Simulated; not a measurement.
## Compressing TeI2: a fit and a missing row

TeI2, P4_2/mnm, a = 8.280 Å, c = 4.070 Å. The structure is a Materials Project entry; whether it is the stable form wasn't checked. The program: PBE+D3(BJ), PAW, 420 eV, Γ-centred 4×4×10 mesh on 6 atoms, Gaussian smearing 0.02 eV; no spin polarisation. Shape and atoms are relaxed at each volume; pressure is positive in compression.

| V (Å³/atom) | P (GPa) |
| --- | --- |
| 40.919 | ? |
| 42.314 | 1.28 |
| 43.709 | 0.72 |
| 45.104 | 0.33 |
| 46.498 | 0.00 |
| 47.893 | -0.26 |
| 49.288 | -0.43 |
| 51.148 | -0.60 |

Question: Take V0 = 46.498 Å³/atom, fit the third-order Birch–Murnaghan form to the other rows, and predict the missing pressure.

Answer: With the Eulerian strain f = ½[(V0/V)^(2/3) − 1] and y = P/[3f(1 + 2f)^(5/2)], the form is the line y = B0 + 1.5 B0 (B0′ − 4) f. Rows (f, y): 0.03244, 11.24; 0.02105, 10.28; 0.01025, 10.20; -0.00976, 9.33; -0.01905, 8.29; -0.03078, 7.62. Means f = 0.0006917, y = 9.4933; Σ(Δf)² = 0.003003, ΣΔfΔy = 0.1626; the slope is their ratio. y = 9.456 + 54.16 f GPa, so B0 = 9.5 GPa and B0′ = 4 + 2 × (54.16)/(3 × 9.456) = 7.82. At V = 40.919, f = 0.04447, y = 11.864 and P = 1.96 GPa. The run gave 1.92 GPa, so the fit is 0.04 GPa too high, a small miss on the scale of the series.

Wall time of the runs with 6 atoms in the input, where recorded: PBE+D3(BJ) cell relaxation, 24 s on 4 threads of Arm Neoverse V1; PBE+D3(BJ) fixed-volume relaxation (7 runs), 55 s to 1.7 min each on one thread (processor not recorded). This isn't a like-for-like benchmark. Some hosts were shared, and the program was a development build.
